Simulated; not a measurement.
Crystal: HgSe.

```
CELL_PARAMETERS angstrom
0.00000 3.03900 3.03900
3.03900 0.00000 3.03900
3.03900 3.03900 0.00000
ATOMIC_POSITIONS crystal
Hg 0.99523 0.98881 0.00983
Se 0.75367 0.74948 0.75555
```

The cell isn't the ideal one: atoms moved at random, drawn with an rms of 0.05 Å.

- Program: an electronic-structure code
- Task: relaxation of the atoms
- Functional: LDA
- Potentials or basis: built-in PAW earlier set
- Cutoff: 690 eV
- Density cutoff: 2760 eV
- k mesh: 6 × 6 × 6
- Occupations: cold, width 0.01 eV
- Spin: no spin polarisation

At the start: volume 28.07 Å³/atom.

Q: Where does the relaxation end?

A: Over 4 steps the energy falls by 3.5 meV/atom; space group F-43m (No. 216, to 0.05 Å).

Step by step:
| step | energy change (eV) | largest force (eV/Å) |
| --- | --- | --- |
| 1 | 0.0000 | 0.2311 |
| 2 | -0.0064 | 0.0701 |
| 3 | -0.0071 | 0.0010 |
| 4 | -0.0071 | 0.0011 |

Final structure:
```
Hg Se
1.0
     0.00000    3.03900    3.03900
     3.03900    0.00000    3.03900
     3.03900    3.03900    0.00000
Hg Se
1 1
Direct
  0.99944 0.99413 0.00769
  0.74947 0.74416 0.75769
```

Caveat: the thresholds are loose for stress.

The LDA relaxation behind this (2 atoms in its input) needed 46 s on 2 threads of Arm Neoverse V1. The host was shared, so the time is rough. The program was a development build.
